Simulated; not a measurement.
# LiPtF6: one candidate structure, part 2 of 3

Aim: relax LiPtF6 from this start, structure listed in a database for this formula (R-3, No. 148), and see where it ends.

DFT PBE, scalar-relativistic, plane waves, PAW.

### 4 Full relaxation

The input, input.yaml:

```yaml
crystal:
  lattice:
    - [2.6037850773, 1.5032960153, 4.5920657781]
    - [-2.6037850773, 1.5032960153, 4.5920657781]
    - [0.0, -3.0065920306, 4.5920657781]
  atoms:
    - { symbol: Li, position: [0.5, 0.5, 0.5] }
    - { symbol: Pt, position: [0.0, 0.0, 0.0], spin: 0.39 }
    - { symbol: F, position: [0.2386287184, 0.8774412971, 0.6425325504] }
    - { symbol: F, position: [0.8774412971, 0.6425325504, 0.2386287184] }
    - { symbol: F, position: [0.6425325504, 0.2386287184, 0.8774412971] }
    - { symbol: F, position: [0.7613712816, 0.1225587029, 0.3574674496] }
    - { symbol: F, position: [0.1225587029, 0.3574674496, 0.7613712816] }
    - { symbol: F, position: [0.3574674496, 0.7613712816, 0.1225587029] }
basis:
  ecutwfc: 420
kpoints:
  mp_grid: { grid: [12, 12, 12] }
hamiltonian:
  xc: pbe
scf:
  occupations: { method: gaussian, width: 0.1 }
output:
  forces: true
  stress: true
  eigenvalues: true
  populations: true
magnetization:
  spin_polarized: true
relax:
  adjacent_minimum: "off"
  f_tol: 0.01
  max_steps: 80
  cell: { stress_tol: 0.05 }
```

Command:

```sh
$ dft run input.yaml --threads 1 --pin off --max-ram 2560MiB --backend cpu --events-out ev --progress --plain --runs-dir out
```

The program printed:

```text
Warning: RAYON_NUM_THREADS=1 ignored (pool sized by the plan → 1); use --threads N
[... 10 set-up lines as earlier in the session ...]
Crystal: 8 atoms, lattice volume = 107.847 Å³
Basis set: ecut = 420 eV, 2121 PW (Γ), exchange–correlation on 80×80×80 points (8 copies of the dense FFT grid, shifted against one another)
Bands: 40, of which v1, the nominal top of the filled ones, is band 32 counted from 1 (31 counted from 0)
[... 1 set-up line as earlier in the session ...]
Space group: R-3 (ITA 148), of the structure as read, at distance tolerance 4.8e-5 Å
Magnetic group: BNS 148.17 (UNI 1247), of the structure as read, at distance tolerance 4.8e-5 Å
k-points: 294 of 1728
[... 7 set-up lines as earlier in the session ...]
Initial density: superposition of atomic densities (chi_scale 0.1, normalization cell, long waves kept (reshape's long-wave potential 0.13 eV rms))
Starting moments: Σ|m| = 0.39 μB on 1 of 8 sites
[... 2 set-up lines as earlier in the session ...]
SCF iter   1: F=—  HF=-17576.323368 eV  |F-HF|=—  |Δ(HF+E_count)|=         —  Δρ=5.60e-2 (↑5.44e-2 ↓5.60e-2)  dr2=8.56e0  dr2_m=4.30e-2  M=0.537 μB ∫|m|=0.549 μB  β_m=0.30  ethr=3.10e-3  ⟨swp⟩=5.9  Hψ=92860  notcnv=0  defer=171
Mixer restart at iter 1: flushing history
preconditioner: auto → none  [metal: Δε(μ)=0.001 eV  Ē_g=16.156 eV  σ=0.100 eV  W_gap=0.01  n_scr=26 (ndim 8)  ℏωp=26.0 eV  f_vac=0.150  D(μ)=8.57/eV (n_scr^D=100)  sad-step TF]
SCF iter   2: F=—  HF=-17574.612629 eV  |F-HF|=—  |Δ(HF+E_count)|=    1.71e0  Δρ=3.31e-2 (↑3.31e-2 ↓3.01e-2)  dr2=2.05e0  dr2_m=2.92e-2  M=0.633 μB ∫|m|=0.638 μB  β_m=0.43  ethr=3.10e-3  ⟨swp⟩=2.4  Hψ=44963  notcnv=0  defer=1694
SCF iter   3: F=—  HF=-17574.651339 eV  |F-HF|=—  |Δ(HF+E_count)|=   3.87e-2  Δρ=1.18e-2 (↑1.18e-2 ↓9.08e-3)  dr2=1.25e-1  dr2_m=1.03e-2  M=0.721 μB ∫|m|=0.727 μB  β_m=0.56  ethr=3.10e-3  ⟨swp⟩=2.0  Hψ=37739  notcnv=0  defer=1689
SCF iter   4: F=—  HF=-17575.023674 eV  |F-HF|=—  |Δ(HF+E_count)|=         —  Δρ=7.51e-3 (↑7.51e-3 ↓5.34e-3)  dr2=3.60e-2  dr2_m=2.49e-2  M=0.972 μB ∫|m|=0.983 μB  β_m=0.56  ethr=1.99e-4  ⟨swp⟩=2.2  Hψ=38322  notcnv=0  defer=1688
Mixer restart at iter 4: flushing history
SCF iter   5: F=—  HF=-17575.080894 eV  |F-HF|=—  |Δ(HF+E_count)|=   5.72e-2  Δρ=3.62e-3 (↑3.35e-3 ↓3.62e-3)  dr2=9.96e-3  dr2_m=6.45e-3  M=0.987 μB ∫|m|=1.002 μB  β_m=0.59  ethr=5.72e-5  ⟨swp⟩=2.0  Hψ=41324  notcnv=0  defer=1686
SCF iter   6: F=—  HF=-17575.087158 eV  |F-HF|=—  |Δ(HF+E_count)|=   6.26e-3  Δρ=2.51e-3 (↑2.43e-3 ↓2.51e-3)  dr2=1.87e-2  dr2_m=2.08e-3  M=0.996 μB ∫|m|=1.014 μB  β_m=0.53  ethr=1.58e-5  ⟨swp⟩=2.1  Hψ=43268  notcnv=0  defer=1677
SCF iter   7: F=—  HF=-17575.090583 eV  |F-HF|=—  |Δ(HF+E_count)|=         —  Δρ=2.92e-4 (↑2.55e-4 ↓2.92e-4)  dr2=1.45e-4  dr2_m=2.72e-5  M=0.997 μB ∫|m|=1.019 μB  β_m=0.53  ethr=1.58e-5  ⟨swp⟩=2.0  Hψ=43264  notcnv=0  defer=1677
Mixer restart at iter 7: flushing history
SCF iter   8: F=—  HF=-17575.090551 eV  |F-HF|=—  |Δ(HF+E_count)|=   3.21e-5  Δρ=1.85e-4 (↑9.62e-5 ↓1.85e-4)  dr2=3.20e-5  dr2_m=1.13e-5  M=0.997 μB ∫|m|=1.019 μB  β_m=0.52  ethr=2.30e-7  ⟨swp⟩=2.0  Hψ=42305  notcnv=0  defer=1676
SCF iter   9: F=—  HF=-17575.090539 eV  |F-HF|=—  |Δ(HF+E_count)|=   1.23e-5  Δρ=1.30e-4 (↑4.58e-5 ↓1.30e-4)  dr2=9.14e-6  dr2_m=5.40e-6  M=0.997 μB ∫|m|=1.019 μB  β_m=0.58  ethr=5.08e-8  ⟨swp⟩=2.2  Hψ=40340  notcnv=0  defer=1677
SCF iter  10: F=—  HF=-17575.090548 eV  |F-HF|=—  |Δ(HF+E_count)|=   8.56e-6  Δρ=6.80e-5 (↑5.70e-5 ↓6.80e-5)  dr2=3.56e-6  dr2_m=1.84e-6  M=0.997 μB ∫|m|=1.020 μB  β_m=0.55  ethr=1.45e-8  ⟨swp⟩=2.0  Hψ=38726  notcnv=0  defer=1677
SCF iter  11: F=—  HF=-17575.090547 eV  |F-HF|=—  |Δ(HF+E_count)|=   1.71e-7  Δρ=2.96e-5 (↑1.17e-5 ↓2.96e-5)  dr2=2.18e-7  dr2_m=3.14e-7  M=0.997 μB ∫|m|=1.020 μB  β_m=0.77  ethr=5.64e-9  ⟨swp⟩=2.1  Hψ=38737  notcnv=0  defer=1677
SCF iter  12: F=—  HF=-17575.090548 eV  |F-HF|=—  |Δ(HF+E_count)|=   3.11e-7  Δρ=5.48e-6 (↑2.61e-6 ↓5.48e-6)  dr2=3.97e-8  dr2_m=5.82e-9  M=0.997 μB ∫|m|=1.020 μB  β_m=0.80  ethr=3.46e-10  ⟨swp⟩=2.0  Hψ=42208  notcnv=0  defer=1677
SCF iter  13: F=—  HF=-17575.090548 eV  |F-HF|=—  |Δ(HF+E_count)|=   5.56e-9  Δρ=3.44e-6 (↑6.44e-7 ↓3.44e-6)  dr2=7.10e-9  dr2_m=3.10e-9  M=0.997 μB ∫|m|=1.020 μB  β_m=0.86  ethr=6.30e-11  ⟨swp⟩=8.1  Hψ=89545  notcnv=0
SCF iter  14: F=-17575.090548 eV  HF=-17575.090548 eV  |F-HF|=1.46e-10  |Δ(HF+E_count)|=  5.20e-10  Δρ=3.11e-7 (↑3.11e-7 ↓1.63e-7)  dr2=1.62e-10  dr2_m=8.81e-12  M=0.997 μB ∫|m|=1.020 μB  ethr=1.13e-11  ⟨swp⟩=3.0  Hψ=57338  notcnv=0
SCF 1 converged in 14 iterations: F = -17575.090548 eV  dr2 = 1.62e-10
relax step   1: F+E_penalty+E_count = -17575.09054765 eV  Δ(F+E_penalty+E_count) = +0.000e0 eV  max|allowed force component| = 2.575e-3 eV/Å  Δτ_max = 0.0000 Å  P = +0.097 GPa  Ω = 107.847 Å³  (14 SCF iters, dr2 threshold 1.00e-7 eV, accepted)
Crystal: 8 atoms, lattice volume = 108.083 Å³
Initial density: handed on by an earlier stage of this run
Starting moments: Σ|m| = 0.39 μB on 1 of 8 sites; this step starts from the density that it was given
Initial wavefunctions: those handed on with the density
iter 1 solved again at ethr=2.05e-7 eV; its pass at ethr=3.10e-3 eV (dr2=1.29e-4 eV) is discarded
SCF iter   1: F=—  HF=-17575.089792 eV  |F-HF|=—  |Δ(HF+E_count)|=         —  Δρ=4.89e-4 (↑4.89e-4 ↓4.08e-4)  dr2=1.09e-4  dr2_m=9.14e-6  M=0.997 μB ∫|m|=1.020 μB  β_m=0.65  ethr=2.05e-7  ⟨swp⟩=3.0  Hψ=105279  notcnv=0
preconditioner: auto → none  [metal: Δε(μ)=0.000 eV  Ē_g=16.423 eV  σ=0.100 eV  W_gap=0.00  n_scr=14 (ndim 8)  ℏωp=26.0 eV  f_vac=0.225  D(μ)=7.52/eV (n_scr^D=70)]
SCF iter   2: F=—  HF=-17575.089810 eV  |F-HF|=—  |Δ(HF+E_count)|=   1.79e-5  Δρ=1.58e-4 (↑1.58e-4 ↓1.20e-4)  dr2=1.03e-5  dr2_m=1.45e-6  M=0.997 μB ∫|m|=1.020 μB  β_m=0.56  ethr=1.73e-7  ⟨swp⟩=2.4  Hψ=38290  notcnv=0
SCF iter   3: F=—  HF=-17575.089815 eV  |F-HF|=—  |Δ(HF+E_count)|=   5.18e-6  Δρ=4.77e-5 (↑4.77e-5 ↓3.77e-5)  dr2=1.79e-6  dr2_m=1.72e-7  M=0.997 μB ∫|m|=1.020 μB  β_m=0.54  ethr=1.63e-8  ⟨swp⟩=2.0  Hψ=35131  notcnv=0
SCF iter   4: F=—  HF=-17575.089816 eV  |F-HF|=—  |Δ(HF+E_count)|=   4.01e-7  Δρ=1.36e-5 (↑1.36e-5 ↓9.94e-6)  dr2=1.13e-7  dr2_m=2.79e-8  M=0.997 μB ∫|m|=1.020 μB  β_m=0.58  ethr=2.83e-9  ⟨swp⟩=2.0  Hψ=35240  notcnv=0
iter 5 did not close the SCF: its close was put off for a magnetic moment that had not settled (scf_convergence_deferred on its scf_iter line)
SCF iter   5: F=-17575.089816 eV  HF=-17575.089816 eV  |F-HF|=7.06e-10  |Δ(HF+E_count)|=   4.56e-8  Δρ=2.61e-6 (↑2.61e-6 ↓2.25e-6)  dr2=4.29e-9  dr2_m=2.25e-9  M=0.997 μB ∫|m|=1.020 μB  β_m=0.67  ethr=9.49e-11  ⟨swp⟩=2.2  Hψ=80096  notcnv=0
SCF iter   6: F=-17575.089816 eV  HF=-17575.089816 eV  |F-HF|=4.69e-10  |Δ(HF+E_count)|=   2.43e-9  Δρ=7.19e-7 (↑4.99e-7 ↓7.19e-7)  dr2=6.87e-10  dr2_m=1.63e-10  M=0.997 μB ∫|m|=1.020 μB  ethr=6.81e-12  ⟨swp⟩=1.3  Hψ=61968  notcnv=0
SCF 2 converged in 6 iterations: F = -17575.089816 eV  dr2 = 6.87e-10
relax step   2: F+E_penalty+E_count = -17575.08981556 eV  Δ(F+E_penalty+E_count) = +7.321e-4 eV  max|allowed force component| = 3.411e-3 eV/Å  Δτ_max = 0.0031 Å  P = +0.029 GPa  Ω = 108.083 Å³  energy of the carried Pulay correction = -1.031e-3 eV  (6 SCF iters, dr2 threshold 5.98e-8 eV, accepted)
Crystal: 8 atoms, lattice volume = 108.383 Å³
Basis set: ecut = 420 eV, 2133 PW (Γ), exchange–correlation on 80×80×80 points (8 copies of the dense FFT grid, shifted against one another)
iter 1 solved again at ethr=4.08e-7 eV; its pass at ethr=3.10e-3 eV (dr2=2.57e-4 eV) is discarded
SCF iter   1: F=—  HF=-17575.088576 eV  |F-HF|=—  |Δ(HF+E_count)|=         —  Δρ=7.15e-4 (↑7.15e-4 ↓6.15e-4)  dr2=2.43e-4  dr2_m=1.87e-5  M=0.997 μB ∫|m|=1.020 μB  β_m=0.65  ethr=4.08e-7  ⟨swp⟩=2.3  Hψ=101131  notcnv=0
preconditioner: auto → none  [metal: Δε(μ)=0.000 eV  Ē_g=16.414 eV  σ=0.100 eV  W_gap=0.00  n_scr=14 (ndim 8)  ℏωp=26.0 eV  f_vac=0.227  D(μ)=7.54/eV (n_scr^D=70)]
SCF iter   2: F=—  HF=-17575.088619 eV  |F-HF|=—  |Δ(HF+E_count)|=   4.32e-5  Δρ=2.34e-4 (↑2.34e-4 ↓1.82e-4)  dr2=2.57e-5  dr2_m=2.97e-6  M=0.997 μB ∫|m|=1.020 μB  β_m=0.55  ethr=3.86e-7  ⟨swp⟩=2.1  Hψ=34681  notcnv=0
SCF iter   3: F=—  HF=-17575.088628 eV  |F-HF|=—  |Δ(HF+E_count)|=   9.42e-6  Δρ=7.85e-5 (↑7.85e-5 ↓6.31e-5)  dr2=4.95e-6  dr2_m=4.14e-7  M=0.997 μB ∫|m|=1.020 μB  β_m=0.53  ethr=4.07e-8  ⟨swp⟩=2.0  Hψ=35947  notcnv=0
SCF iter   4: F=—  HF=-17575.088629 eV  |F-HF|=—  |Δ(HF+E_count)|=   1.05e-6  Δρ=2.06e-5 (↑2.06e-5 ↓1.41e-5)  dr2=2.27e-7  dr2_m=5.99e-8  M=0.997 μB ∫|m|=1.020 μB  β_m=0.59  ethr=7.86e-9  ⟨swp⟩=2.0  Hψ=34933  notcnv=0
SCF iter   5: F=—  HF=-17575.088630 eV  |F-HF|=—  |Δ(HF+E_count)|=   1.08e-7  Δρ=3.19e-6 (↑3.19e-6 ↓2.92e-6)  dr2=4.50e-9  dr2_m=4.10e-9  M=0.997 μB ∫|m|=1.020 μB  β_m=0.68  ethr=3.60e-10  ⟨swp⟩=3.0  Hψ=42469  notcnv=0
SCF iter   6: F=-17575.088630 eV  HF=-17575.088630 eV  |F-HF|=1.42e-10  |Δ(HF+E_count)|=   4.12e-9  Δρ=6.98e-7 (↑6.21e-7 ↓6.98e-7)  dr2=4.20e-10  dr2_m=2.44e-10  M=0.997 μB ∫|m|=1.020 μB  ethr=7.14e-12  ⟨swp⟩=2.0  Hψ=68610  notcnv=0
SCF 3 converged in 6 iterations: F = -17575.088630 eV  dr2 = 4.20e-10
relax step   3: F+E_penalty+E_count = -17575.08862959 eV  Δ(F+E_penalty+E_count) = +1.186e-3 eV  max|allowed force component| = 2.167e-3 eV/Å  Δτ_max = 0.0046 Å  P = -0.019 GPa  Ω = 108.383 Å³  energy of the carried Pulay correction = -2.341e-3 eV  (6 SCF iters, dr2 threshold 8.12e-9 eV, accepted)
Initial wavefunctions: pseudopotential atomic-orbital guess (no wavefunctions were taken with the density)
iter 1 solved again at ethr=1.21e-7 eV; its pass at ethr=3.10e-3 eV (dr2=7.59e-5 eV) is discarded
SCF iter   1: F=—  HF=-17575.091054 eV  |F-HF|=—  |Δ(HF+E_count)|=         —  Δρ=4.97e-5 (↑4.97e-5 ↓4.68e-5)  dr2=1.65e-6  dr2_m=2.68e-8  M=0.997 μB ∫|m|=1.020 μB  β_m=0.65  ethr=1.21e-7  ⟨swp⟩=3.3  Hψ=154494  notcnv=0
preconditioner: auto → none  [metal: Δε(μ)=0.000 eV  Ē_g=16.415 eV  σ=0.100 eV  W_gap=0.00  n_scr=14 (ndim 8)  ℏωp=26.0 eV  f_vac=0.227  D(μ)=7.54/eV (n_scr^D=70)]
SCF iter   2: F=—  HF=-17575.091164 eV  |F-HF|=—  |Δ(HF+E_count)|=   1.10e-4  Δρ=2.50e-5 (↑2.50e-5 ↓2.48e-5)  dr2=1.55e-6  dr2_m=2.39e-9  M=0.997 μB ∫|m|=1.020 μB  β_m=0.37  ethr=2.63e-9  ⟨swp⟩=2.0  Hψ=39327  notcnv=0
SCF iter   3: F=—  HF=-17575.091162 eV  |F-HF|=—  |Δ(HF+E_count)|=   2.48e-6  Δρ=1.66e-5 (↑1.66e-5 ↓1.50e-5)  dr2=1.25e-7  dr2_m=2.89e-9  M=0.997 μB ∫|m|=1.020 μB  β_m=0.68  ethr=2.46e-9  ⟨swp⟩=2.0  Hψ=34032  notcnv=0
SCF iter   4: F=—  HF=-17575.091181 eV  |F-HF|=—  |Δ(HF+E_count)|=   1.93e-5  Δρ=1.02e-6 (↑7.06e-7 ↓1.02e-6)  dr2=1.86e-9  dr2_m=1.82e-10  M=0.997 μB ∫|m|=1.020 μB  β_m=0.74  ethr=1.99e-10  ⟨swp⟩=2.0  Hψ=37457  notcnv=0
SCF iter   5: F=—  HF=-17575.091181 eV  |F-HF|=—  |Δ(HF+E_count)|=   1.15e-7  Δρ=4.71e-7 (↑3.07e-7 ↓4.71e-7)  dr2=3.63e-10  dr2_m=4.71e-11  M=0.997 μB ∫|m|=1.020 μB  β_m=0.84  ethr=2.95e-12  ⟨swp⟩=2.0  Hψ=41743  notcnv=0
SCF iter   6: F=—  HF=-17575.091181 eV  |F-HF|=—  |Δ(HF+E_count)|=   1.80e-9  Δρ=1.65e-7 (↑7.49e-8 ↓1.65e-7)  dr2=6.65e-11  dr2_m=4.32e-12  M=0.997 μB ∫|m|=1.020 μB  β_m=0.92  ethr=1.00e-12  ⟨swp⟩=2.1  Hψ=34781  notcnv=0
SCF iter   7: F=-17575.091181 eV  HF=-17575.091181 eV  |F-HF|=2.91e-11  |Δ(HF+E_count)|=  1.82e-10  Δρ=7.57e-8 (↑5.77e-8 ↓7.57e-8)  dr2=3.30e-11  dr2_m=2.29e-13  M=0.997 μB ∫|m|=1.020 μB  ethr=1.00e-12  ⟨swp⟩=2.6  Hψ=79954  notcnv=0
SCF 4 converged in 7 iterations: F = -17575.091181 eV  dr2 = 3.30e-11
relax step   4: F+E_penalty+E_count = -17575.09118097 eV  Δ(F+E_penalty+E_count) = -2.551e-3 eV  max|allowed force component| = 2.165e-3 eV/Å  Δτ_max = 0.0000 Å  P = +0.029 GPa  Ω = 108.383 Å³  stress off target by 4.87e-2 GPa  SCF on the basis re-selected at this cell (its energy is not comparable with the rows above)  (7 SCF iters)
basis re-selected at this cell: Δ(F+E_penalty+E_count) = -2.551e-3 eV, ΔP = +0.048 GPa vs the last step (what re-selecting the basis moved, of the pressure what is left beyond the Pulay correction that the steps carried, after the strain that the cell walked since its last selection, with what the two solves' SCF thresholds leave and, on support functions, any second-order correction that the steps lacked; it is no measure of the basis error at this ecutwfc). This SCF's stress stands 4.87e-2 GPa from its target on what of the cell is left free (relax.cell.stress_tol is 5.00e-2 GPa) and its largest allowed force component is 2.17e-3 eV/Å (relax.f_tol is 1.00e-2 eV/Å): within both
SCF converged after 7 iterations
Magnetization: 0.9973 μB (31.9987 up, 31.0013 down)
Absolute magnetization: 1.0203 μB (∫|ρ↑−ρ↓|, with the PAW one-centre terms)
Spin contamination: 0.0005 ħ² per cell (⟨S²⟩ above its minimum at these occupations)
Per-site moments (μB) at R_I (Å): [(7.49696655326022e-5, 0.850391489248538), (0.3572256451545188, 0.7906934297832595), (0.08062421848038097, 0.7906934297832595), (0.08062421848038094, 0.7906934297832602), (0.08062421848038091, 0.7906934297832601), (0.08062421848038095, 0.7906934297832597), (0.08062421848038086, 0.7906934297832597), (0.0806242184803809, 0.7906934297832601)]
Free energy (F): -17575.091181 eV
Harris-Foulkes:  -17575.091181 eV  (|F-HF|=2.91e-11)
Internal energy: -17575.053506 eV  (E = F + TS)
E sigma→0 (E₀):  -17575.072343 eV
Entropy (-TS):   -0.037675 eV (-4.709 meV/atom)
Fermi energy:    1.737620 eV
--- Per-component energies (eV) ---
  E_band       = -894.338948
  E_kinetic    = 1880.501759
  E_local      = -7298.217944  (includes V_loc(G=0)·N_el)
  E_nonlocal   = 605.548020
  E_hartree    = 2765.055903
  E_xc         = -744.663718
  E_vxc        = -921.381711  (∫ρ·V_xc dr)
  E_paw        = -10673.617425  (= ΣΔE_a)
  E_vpaw       = -690.913385  (= ΣTr[D̂ρ^β])
  E_aug_tail   = 0.012157  (compensation charges beyond the density's cutoff)
  E_ewald      = -4109.672257
  E_smearing   = -0.037675  (= −TS)
  E_closure    = 0.000000  (closes the sum)
  Σ components = -17575.091181   (vs F -17575.091181, Δ=0.00e0)
--- Forces (eV/Å), atoms counted from 1 ---
  atom   1  Li    -0.00000000     0.00000000    -0.00000000
  atom   2  Pt    -0.00000000     0.00000000     0.00000000
  atom   3  F      0.00031303    -0.00216518     0.00025009
  atom   4  F     -0.00203162     0.00081150     0.00025009
  atom   5  F      0.00171859     0.00135369     0.00025009
  atom   6  F     -0.00031303     0.00216518    -0.00025009
  atom   7  F      0.00203162    -0.00081150    -0.00025009
  atom   8  F     -0.00171859    -0.00135369    -0.00025009
  max |Σ_I F_I| component: 2.39e-18 eV/Å
--- Stress (GPa, compression-positive) ---
        0.048739      -0.000000       0.000000
        0.000000       0.048739      -0.000000
        0.000000      -0.000000      -0.011326
  P = ⅓ Tr σ = 0.0287 GPa (0.287 kbar)
--- Band table (eV; the first three rows and the last of 588) ---
  k-point 0 ↑: bands = ["-98.4106", "-52.5997", "-52.5146", "-52.5146", "-40.7749", "-20.6034", "-20.0910", "-20.0910", "-19.8174", "-19.8009", "-19.8009", "-4.7887", "-4.7887", "-4.1680", "-3.8083", "-3.6871", "-3.6871", "-2.4707", "-2.4707", "-2.2459", "-0.8821", "-0.4895", "-0.4895", "-0.4078", "-0.3665", "-0.3643", "-0.3643", "-0.1198", "-0.1198", "1.0886", "1.2607", "1.2607", "4.7251", "4.7251", "8.2374", "13.8330", "14.7295", "14.7465", "15.0753", "15.0753"]
  k-point 1 ↑: bands = ["-98.4106", "-52.5997", "-52.5146", "-52.5146", "-40.7749", "-20.5953", "-20.0949", "-20.0924", "-19.8169", "-19.8072", "-19.7989", "-4.8013", "-4.7952", "-4.1587", "-3.7987", "-3.6953", "-3.6802", "-2.4711", "-2.4270", "-2.2242", "-0.8761", "-0.5304", "-0.4994", "-0.4692", "-0.3970", "-0.3713", "-0.3388", "-0.1156", "-0.1111", "1.1088", "1.2569", "1.2768", "4.7103", "4.7170", "8.3226", "13.8847", "14.4345", "14.6945", "15.0231", "15.1855"]
  k-point 2 ↑: bands = ["-98.4106", "-52.5997", "-52.5146", "-52.5146", "-40.7748", "-20.5720", "-20.1051", "-20.0963", "-19.8364", "-19.8057", "-19.7923", "-4.8351", "-4.8142", "-4.1357", "-3.7793", "-3.6983", "-3.6555", "-2.4798", "-2.3197", "-2.1596", "-0.8655", "-0.6477", "-0.6267", "-0.5014", "-0.4403", "-0.3803", "-0.2997", "-0.1154", "-0.1089", "1.1548", "1.2446", "1.3206", "4.6688", "4.6959", "8.5688", "13.8403", "14.0292", "14.5735", "14.9724", "15.3116"]
  k-point 293 ↓: bands = ["-98.1352", "-52.2373", "-52.1953", "-52.1953", "-40.7747", "-20.3278", "-19.9769", "-19.9769", "-19.8315", "-19.6266", "-19.6266", "-4.8523", "-4.8523", "-3.8453", "-3.3074", "-3.3074", "-3.2951", "-2.3226", "-1.9517", "-1.9517", "-1.0718", "-0.6799", "-0.6799", "-0.5598", "-0.2562", "-0.2028", "-0.2028", "-0.0501", "-0.0501", "1.6352", "1.7306", "1.7306", "4.7049", "4.7049", "9.9463", "11.4460", "14.6395", "15.6154", "15.6154", "15.6235"]
--- Relaxed structure (3 steps of the walk, 3 accepted, 1 SCFs on fresh bases) ---
  F+E_penalty+E_count = -17575.09118097 eV   max|allowed force component| = 2.165e-3 eV/Å   (the final SCF, on the basis selected at the relaxed cell)
  cell:  # Å, volume = 108.3834 Å³
    - [2.6135532561525103, 1.5089356759810748, 4.580465030944274]
    - [-2.6135532561525103, 1.5089356759810748, 4.580465030944274]
    - [-5.123969393296058e-18, -3.0178713519621496, 4.580465030944274]
  atoms:
    - { symbol: Li, position: [0.5, 0.5, 0.5] }
    - { symbol: Pt, position: [-5.2103108580168316e-20, 5.1995553588077465e-20, 8.961431097722069e-21] }
    - { symbol: F, position: [0.23806139938491494, 0.8761832978881583, 0.6440498602512815] }
    - { symbol: F, position: [0.8761832978881583, 0.6440498602512813, 0.23806139938491505] }
    - { symbol: F, position: [0.6440498602512814, 0.238061399384915, 0.8761832978881583] }
    - { symbol: F, position: [0.761938600615085, 0.12381670211184176, 0.35595013974871864] }
    - { symbol: F, position: [0.12381670211184176, 0.3559501397487186, 0.7619386006150851] }
    - { symbol: F, position: [0.3559501397487187, 0.761938600615085, 0.1238167021118417] }
--- Löwdin populations: 8 sites ---
  site symbol       q [e]    m [muB]
     0     Li      2.2386    -0.0002
     1     Pt     15.8909     0.4361
     2      F      7.4305     0.0925
     3      F      7.4305     0.0925
     4      F      7.4305     0.0925
     5      F      7.4305     0.0925
     6      F      7.4305     0.0925
     7      F      7.4305     0.0925
  spilling = 0.004566 (of n_electrons = 63.000000)
```

Wall time 12 min (1 thread of Arm Neoverse V1, shared host); peak memory 1.7 GiB.

The steps of the relaxation:

```
step  energy from step 1 (eV/cell)  largest force component (eV/Å)  pressure (GPa)  volume (Å³)
   1                        0.0000                          0.0026            0.10       107.85
   2                        0.0007                          0.0034            0.03       108.08
   3                        0.0019                          0.0022           -0.02       108.38
   4                       -0.0006                          0.0022            0.03       108.38
```

Step 1 is the start. Step 4 repeats the geometry before it on a plane-wave basis chosen anew for that cell, so its energy need not be comparable with the rows above.

Lengths and angles in the start's conventional setting:

|  | before | after | change |
| --- | --- | --- | --- |
| a (Å) | 5.208 | 5.227 | +0.4 % |
| b (Å) | 5.208 | 5.227 | +0.4 % |
| c (Å) | 13.776 | 13.741 | -0.3 % |
| volume (Å³/atom) | 13.48 | 13.55 | +0.5 % |
| shortest distance (Å) | 1.917 | 1.917 | 0.0 % |
| space group (0.01 Å) | R-3 | R-3 | same |

Forces and stress were held to the start's 6 operations: a distortion of lower symmetry was not tested.

Site by site:

```
atom  moment in the atom's sphere (μB)  Löwdin electrons
 Li1                              0.00              2.24
 Pt2                              0.36             15.89
  F3                              0.08              7.43
  F4                              0.08              7.43
  F5                              0.08              7.43
  F6                              0.08              7.43
  F7                              0.08              7.43
  F8                              0.08              7.43
```

The Löwdin counts miss 0.29 of the 63 electrons, which the atomic orbitals do not span, so they are no charges.

(Part 2 of 3 ends here.)
